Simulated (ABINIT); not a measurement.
Crystal: NbC (Niobocarbide).

```xyz
2
Lattice="0.0000 2.2346 2.2346 2.2346 0.0000 2.2346 2.2346 2.2346 0.0000" Properties=species:S:1:pos:R:3 pbc="T T T"
Nb    0.0000    0.0000    0.0000
C     2.2346    2.2346    2.2346
```

| Quantity | Value |
| --- | --- |
| Program | ABINIT 10.8.3 (patched build) |
| Task | single point |
| Functional | PBE |
| Potentials or basis | JTH PAW PBE v2.0 |
| Cutoff | 517 eV |
| k mesh | 10 × 10 × 10 |
| Occupations | fermi-dirac, width 0.05 eV |
| Spin | no spin polarisation |

On this cell: pressure 2.6 GPa; largest force zero by symmetry; band gap on the k mesh none (metal or under the smearing width).

The same run follows on a disturbed copy (atoms moved at random, drawn with an rms of 0.05 Å):

```
Nb C
1.0
     0.00000    2.23455    2.23455
     2.23455    0.00000    2.23455
     2.23455    2.23455    0.00000
Nb C
1 1
Direct
  0.99574 0.00033 0.00776
  0.50918 0.51646 0.48787
```

What changes?

The energy (extrapolated to zero smearing) moves by +13.0 meV/atom; pressure 3.2 GPa; largest force 0.767 eV/Å; band gap on the k mesh none (metal or under the smearing width).

Forces in eV/Å, atoms in the order of the input:
```
Nb  -0.090 -0.159  0.745
C    0.090  0.159 -0.745
```

Stress tensor (GPa, compression positive):
```
 2.60 -0.01  0.00
-0.01  2.66  0.00
 0.00  0.00  4.38
```

Time and hardware: of two timed runs behind this (PBE single point; inputs of 2 atoms), the shorter needed 15 s of wall time and the longer 2.1 min, on one thread of Arm Neoverse V1. Launch command: `abinit run.abi > log 2>&1`. The hosts were shared with other jobs, which can slow a run.
